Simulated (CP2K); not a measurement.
The system is CoO.

```
Co O
1.0
     3.01440    0.00000    0.00000
     1.50720    2.61054    0.00000
     1.50720    0.87018    2.46124
Co O
1 1
Direct
  0.00000 0.00000 0.00000
  0.50000 0.50000 0.50000
```

Base run:

```yaml
Program: CP2K 2026.2
Functional: PBE
Dispersion: D3(BJ)+ATM
Potentials_or_basis: POTENTIAL_UZH Co GTH-PBE-q17, O GTH-PBE-q6; TZVP-MOLOPT-PBE-GTH basis
Density_cutoff: 11565 eV
k_mesh: 11 × 11 × 11
Occupations: fermi-dirac, width 0.05 eV
Spin: collinear spin, ferromagnetic start
Starting_moments: "[2.0, 0.0] μB"
```

Its results: pressure -4.0 GPa; site moments Co +2.74; O +0.26 μB.

After a change of settings the same cell gave: pressure -1.0 GPa; site moments Co +2.74; O +0.26 μB. Which change was it?
A. dispersion from D3(BJ)+ATM to D3(BJ)
B. dispersion from D3(BJ)+ATM to D4
C. dispersion from D3(BJ)+ATM to rVV10
D. dispersion from D3(BJ)+ATM to D2

D.

Caveats: the basis of atomic orbitals isn't converged, which shifts pressures, moduli and gaps; a cell with one magnetic atom can't hold antiferromagnetic order, which such compounds often take.

Timing: 7 timed runs behind this (inputs of 2 atoms) needed 3.3 to 4.9 min of wall time each (median 3.4 min), on one thread of Arm Neoverse V1. Of these: PBE single point, 3.3 min; PBE+D2 single point, 3.3 min; PBE+D3(BJ) single point, 3.4 min; PBE+D3 single point, 3.5 min. Each time covers all that its run computed. The hosts were shared with other jobs.
